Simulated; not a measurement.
## Does this entry for H4PbI3N lie near equilibrium?

The cell is a refined structure from the COD.

```cif
data_H4PbI3N
_symmetry_space_group_name_H-M 'Pnma'
_symmetry_Int_Tables_number 62
_cell_length_a 10.3029
_cell_length_b 4.7411
_cell_length_c 17.2880
_cell_angle_alpha 90.000
_cell_angle_beta 90.000
_cell_angle_gamma 90.000
loop_
_atom_site_label
_atom_site_type_symbol
_atom_site_symmetry_multiplicity
_atom_site_Wyckoff_symbol
_atom_site_fract_x
_atom_site_fract_y
_atom_site_fract_z
H1 H 4 c 0.9520 0.7500 0.7150
H5 H 4 c 0.9630 0.7500 0.6410
H9 H 8 d 0.8710 0.8850 0.6740
Pb Pb 4 c 0.6682 0.7500 0.4415
I21 I 4 c 0.4761 0.2500 0.3836
I25 I 4 c 0.8093 0.7500 0.2859
I29 I 4 c 0.8426 0.2500 0.5130
N N 4 c 0.9132 0.7500 0.6757
```

One atom of each set is listed.

Level of theory: DFT, PBE, plane waves and PAW, scalar-relativistic, 420 eV cutoff, Γ-centred 3×6×2 k-points, Fermi–Dirac smearing 0.02 eV.

Task: Do the atoms and the cell lie near the calculated equilibrium?

Result: No. The largest force is 24 eV/Å, on atom 9 (H: 1 N at 0.77 Å), and the pressure is 19.2 GPa. Bonds to hydrogen as short as 0.77 Å are the usual result of locating hydrogen with X-rays, and they can account for much of this: hydrogen has to be relaxed before the gradients can be taken for those of the compound.

Run time: the run behind this (36 atoms in its input) took 95 s on 4 threads of Arm Neoverse V1. Command: `dft run input.yaml --threads 4 --pin off --max-ram 8192MiB --backend cpu --events-out ev --progress --plain --runs-dir out`. The host was shared, so the time is rough. The program was a development build.
